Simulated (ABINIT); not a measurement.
In2Te3, 5 atoms in the cell. The structure is orthorhombic, space group Imm2 (No. 44). The conventional cell has a = 4.474 Å, b = 13.414 Å, c = 6.449 Å, α = 90.00°, β = 90.00°, γ = 90.00°. Te (site symmetry m) has 3 In at 2.86 to 2.89 Å as nearest neighbours. Te (site symmetry mm2) has 2 In at 2.76 Å as nearest neighbours. In (site symmetry m) is surrounded by 4 Te at 2.76 to 2.89 Å. The cell is a database's computed one.

| Property | Result |
| --- | --- |
| Program | ABINIT 10.8.3 (patched build) |
| Task | single point |
| Functional | PBE |
| Potentials or basis | JTH PAW PBE v2.0 |
| Cutoff | 599 eV |
| k mesh | 7 × 7 × 7 |
| Occupations | fermi-dirac, width 0.05 eV |
| Spin | no spin polarisation |
| Fine-grid cutoff | 1197.3 eV |

Potentials or basis: JTH PAW PBE v2.0.

Launch:

```bash
$ abinit run.abi > log 2>&1
```

Hardware: 1 thread of Arm Neoverse V1, on a shared host.

**Question.** How long does it take, and how much memory?

**Answer.** Run time: 14 min on 1 thread of Arm Neoverse V1, with other jobs on the host, peak memory 0.61 GiB. Counts: scf iterations 14, mpi ranks 1, k points 64, bands 27, plane waves 6463.
